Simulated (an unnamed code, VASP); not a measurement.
ZrN: VASP beside the unnamed code

File INCAR:

```
AGGAC    = 1.0          
AGGAX    = 1.0          
ALDAC    = 0.0          
ALDAX    = 1.0          
ALGO     = Normal         # electronic algorithm
EDIFF    = 1E-6           # SCF threshold, eV
EDIFFG   = -0.01          # ionic threshold
ENCUT    = 600            # plane-wave cutoff, eV
GGA      = B5             # functional
IBRION   = 2              # ionic algorithm
ISIF     = 3              # what is computed and relaxed
ISMEAR   = -1             # smearing method
LASPH    = T              # aspherical terms in the spheres
LCHARG   = F              # write CHGCAR
LREAL    = F              # projectors in reciprocal space
LWAVE    = F              # write WAVECAR
NELM     = 60             # most SCF steps
NSW      = 40             # ionic steps
PREC     = Accurate       # precision mode
SIGMA    = 0.05           # smearing width, eV
```

File KPOINTS:

```
k-points
0
Gamma
  10 10 10
```

Contents of POSCAR:

```
ZrN
1.0
    0.0000000000      2.3000000000      2.3000000000
    2.3000000000      0.0000000000      2.3000000000
    2.3000000000      2.3000000000      0.0000000000
Zr N
1 1
Direct
    0.5000000000      0.5000000000      0.5000000000
    0.0000000000      0.0000000000      0.0000000000
```

The input input.yaml:

```yaml
crystal:
  lattice:
    - [0.0, 2.3, 2.3]
    - [2.3, 0.0, 2.3]
    - [2.3, 2.3, 0.0]
  atoms:
    - { symbol: Zr, position: [0.5, 0.5, 0.5] }
    - { symbol: "N", position: [0.0, 0.0, 0.0] }
hamiltonian:
  xc: blyp
  pseudopotentials: { kind: paw }
kpoints:
  mp_grid: { grid: [10, 10, 10] }
scf:
  occupations: { method: fermi_dirac, width: 0.05 }
output:
  forces: true
  stress: true
  write_density: true
  write_potential: true
  elf: true
  volumetric_format: npy
relax:
  f_tol: 0.01
  max_steps: 40
  cell: { stress_tol: 0.05 }
```

Alike in both runs: task relaxation of cell and atoms; functional BLYP; k mesh 10 × 10 × 10; occupations fermi-dirac, width 0.05 eV; no spin polarisation.

|  | VASP | unnamed code |
| --- | --- | --- |
| version | VASP 6.6.1 | unnamed code |
| potentials or method | VASP PAW PBE potentials, release 64 (Zr_sv, N) | unnamed-code PAW |
| plane-wave cutoff (eV) | 600 | 420 |
| valence electrons in the cell | 17 | 17 |

VASP gave:

- gap on the k mesh at the Fermi level, each at its own relaxed structure (eV): none
- relaxed volume (Å³/atom): 12.57
- relaxed cell length with the largest relative difference (Å): 3.289
- energy change over the relaxation (meV/atom): -10

Task: What did the unnamed code give for the same quantities?

Result: gap on the k mesh at the Fermi level, each at its own relaxed structure (eV): none; relaxed volume (Å³/atom): 12.54; relaxed cell length with the largest relative difference (Å): 3.286; energy change over the relaxation (meV/atom): -9.

A gap of «none» marks a metal or a gap that the smearing closes.

Caveats: the PAW data sets were made with another functional, which shifts forces and pressure a little (VASP); the plane-wave basis is chosen anew once the cell has moved, so the energies of steps on either side of that aren't comparable (unnamed code); the pressure holds a Pulay correction of +0.5 GPa for the finite cutoff (unnamed code); the PAW data sets come from PBE, with cores solved anew for the run's functional, which leaves a small shift of forces and pressure (unnamed code). Zero-point motion and thermal expansion aren't in these numbers. BLYP gives volumes clearly too large for solids.

How long it took:

- unnamed code: 4.6 s of wall time on 2 threads of an Arm Neoverse V1, started by `dft run input.yaml --threads 2 --pin off --max-ram 5632MiB --backend cpu --events-out ev --progress --plain --runs-dir out`.

Each run was timed once on a shared host, so it is rough. The unnamed code's time covers its whole relaxation, of 7 steps. The unnamed code was a development build.
